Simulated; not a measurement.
Method: DFT PBE, scalar-relativistic, plane waves, PAW. All cells share a 420 eV cutoff and Γ-centred k meshes spaced at most about 0.3 Å⁻¹ (about 0.25 or finer for metals, 2π included). No spin polarisation in the final relaxations.

These are static total energies at zero pressure.

Two forms of Cu₂O were relaxed alike.

A.

```
Cu O
1.0
     1.35437   -2.53417    0.00000
     1.35437    2.53417    0.00000
     0.00000    0.00000    5.22583
Cu O
2 1
Direct
  0.00000 0.00000 0.26868
  0.00000 0.00000 0.73132
  0.50000 0.50000 0.00000
```

B.

```
Cu O
1.0
    -1.39289    2.23579    2.74297
     1.39289   -2.23579    2.74297
     1.39289    2.23579   -2.74297
Cu O
2 1
Direct
  0.27388 0.77388 0.50000
  0.72612 0.22612 0.50000
  0.00000 0.00000 0.00000
```

Problem. Which form is favoured at zero pressure, and by what margin per atom?

Solution. A is lower, by 15 meV/atom. A has space group Cmmm (No. 65), 12.0 Å³/atom and no gap on its mesh; B has space group Immm (No. 71), 11.4 Å³/atom and no gap. Counting O atoms around Cu (those within 1.25 times the shortest such distance or 1.15 times the sum of covalent radii; a plus sign parts nearer from farther groups), A has Cu 2 and B has Cu 2+2. The lower one is the more open, so pressure narrows the difference. Even the lower one lies +0.06 eV/atom against the reference forms of the elements (uncorrected), a margin that errors in the energy of the gaseous reference can exceed. In A, around Cu lie 2 O at 1.95 Å, 1 Cu at 2.42 Å and 7 Cu at 2.71–2.87 Å; O has 4 Cu at 1.95 Å. In B, Cu is surrounded by 2 O at 2.05 Å, 1 Cu at 2.48 Å, 2 O at 2.56 Å and 6 Cu at 2.65–2.79 Å; O has 4 Cu at 2.05 Å. Both come from invented guesses. A third cell relaxed alike, in Pn-3m (a cell as deposited in COD), lies 0.45 eV/atom below the lower of the two.

No Hubbard U is applied to the 3d shell of Cu. Cells relaxed within their symmetry can be saddle points.

The preference for A over B is slight, and both lie far above the Pn-3m cell, the cuprite structure known for Cu₂O. The coordinates show why: in A and B the two short Cu–O bonds meet at copper at nearly a right angle, and the four Cu around oxygen lie in a plane. Cuprite instead has linear O–Cu–O units and tetrahedral oxygen, the arrangement copper(I) favours through mixing of its d and s orbitals and one that also keeps the cations farther apart.

Between the two guesses, B stretches its short bonds and gains only two distant, weak O contacts, which probably do not repay the loss. The short Cu–Cu contacts in both suggest strong overlap between copper orbitals, which would broaden the bands and help close the gap. Since PBE tends to underestimate gaps, however, the absence of one does not establish that either form would be metallic. The ordering of A and B therefore concerns two high-energy arrangements, not the ground state of Cu₂O.

Time and hardware: 3 of the runs behind this (PBE cell relaxation; inputs of 3 to 6 atoms) needed 59 s to 5.8 min of wall time each, on one thread of Arm Neoverse V2. Launch command: `dft run input.yaml --threads 1 --pin off --max-ram 2560MiB --backend cpu --events-out ev --progress --plain --runs-dir out`. The hosts were shared with other jobs. The program was a development build.
